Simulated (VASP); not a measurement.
TlI: single point with PBE+D3(BJ)

TlI:

```
Tl I
1.0
     4.19589    0.00000    0.00000
     0.00000    4.19589    0.00000
     0.00000    0.00000    4.19589
Tl I
1 1
Direct
  0.00000 0.00000 0.00000
  0.50000 0.50000 0.50000
```

```yaml
Program: VASP 6.6.1
Task: single point
Functional: PBE
Dispersion: D3(BJ)
Potentials_or_basis: VASP PAW PBE potentials, release 64 (Tl_d, I)
Cutoff: 520 eV
k_mesh: 6 × 6 × 6
Occupations: gaussian, width 0.05 eV
Spin: no spin polarisation
Dipole_correction: no
Further_INCAR_settings: ALGO = Normal; EDIFF = 1e-06; NBANDS = 17
```

```
Pressure                   : -0.1 GPa
Band gap on the k mesh     : 1.61 eV, indirect (least direct gap 1.97 eV)
Dispersion energy per atom : -0.309 eV
```

Levels at points of the mesh, in eV from the valence-band top:
```
           k point  band 8  band 9  band 10  band 11  band 12  band 13
(0.00, 0.00, 0.00)   -1.01   -1.01    -1.01     5.76     5.76     6.48
(0.50, 0.00, 0.00)   -0.39   -0.39    -0.08     1.90     4.71     4.71
(0.50, 0.50, 0.00)   -2.84   -2.84    -0.24     4.76     4.76     6.04
(0.50, 0.50, 0.50)   -1.79   -1.79    -1.79     1.61     1.61     1.61
```

Run time: 9.2 s on 1 thread of Intel(R) Xeon(R) Platinum 8559C (Emerald Rapids), with other jobs on the host, peak memory 0.19 GiB.

Caveat: spin-orbit coupling is left out, which as a rule narrows the gap of such compounds by several tenths of an eV. A k mesh can miss the band edges.
